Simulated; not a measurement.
LiIn under compression and expansion

```yaml
crystal:
  lattice:
    - [0.00000, 3.39300, 3.39300]
    - [3.39300, 0.00000, 3.39300]
    - [3.39300, 3.39300, 0.00000]
  atoms:
    - { symbol: Li, position: [0.00000, 0.00000, 0.00000] }
    - { symbol: Li, position: [0.25000, 0.25000, 0.25000] }
    - { symbol: In, position: [0.50000, 0.50000, 0.50000] }
    - { symbol: In, position: [0.75000, 0.75000, 0.75000] }
```

Conventional cell: a = 6.786 Å, b = 6.786 Å, c = 6.786 Å, α = 90.00°, β = 90.00°, γ = 90.00°. Li (atom 1) has 4 Li at 2.94 Å and 4 In at 2.94 Å as nearest neighbours. Around In (atom 3) lie 4 Li at 2.94 Å and 4 In at 2.94 Å.

The cell is COD entry 1539527, as deposited and not checked against the literature; nothing was relaxed. It is an old determination, and later ones may differ.

Spin–orbit coupling is left out, though it moves levels of the heavy atoms by tenths of an eV or more.

Levels of theory: DFT, PBEsol, all-electron LAPW, scalar-relativistic; DFT, PBEsol, PAW with the program's default frozen-core files, scalar-relativistic.

For LAPW: a Γ-centred 9×9×9 k mesh, Fermi–Dirac smearing of 0.03 eV, basis error target 1 meV/atom, no spin polarisation. PAW takes a cutoff of 420 eV at this cell (files made with PBE, cores remade for this functional). The runs share mesh, smearing and spin set-up. Plane-wave (PAW) pressures include the program's estimate of the Pulay term.

The cell above is scaled evenly, with fractional coordinates and shape held.

```csv
V/V(cell),V (Å³/atom),"P, LAPW (GPa)","P, PAW (GPa)"
0.9400,18.359,?,?
0.9600,18.750,1.57,1.56
0.9800,19.140,0.67,0.67
0.9900,19.336,0.27,0.26
1.0000,19.531,-0.12,-0.12
1.0100,19.726,-0.48,-0.49
1.0200,19.921,-0.83,-0.84
1.0400,20.312,-1.46,-1.47
1.0600,20.703,-2.01,-2.01
```

Problem. Fill in the row V/V(cell) = 0.9400.

Solution. P, LAPW (GPa) = 2.59, P, PAW (GPa) = 2.58.

Problem. What do Birch–Murnaghan fits to the pressures give?

Solution. LAPW: V0 = 19.47 Å³/atom, B0 = 38 GPa, B0′ = 5.0; PAW: V0 = 19.47 Å³/atom, B0 = 38 GPa, B0′ = 5.0.

PAW's V0 lies -0.02 % from the all-electron value and its B0 0.0 %. Symmetry fixes shape and coordinates here, so this is the relaxed modulus.

Cost: 18 timed runs behind this (inputs of 4 atoms) needed 3.3 to 47 s of wall time each (median 17 s), on one thread of Arm Neoverse V1 or Intel Xeon Platinum 8488C (Sapphire Rapids). Launch command: `dft run input.yaml --threads 1 --pin off --max-ram 4096MiB --backend cpu --events-out ev --progress --plain --runs-dir out`. The hosts were shared, and the program was a development build.
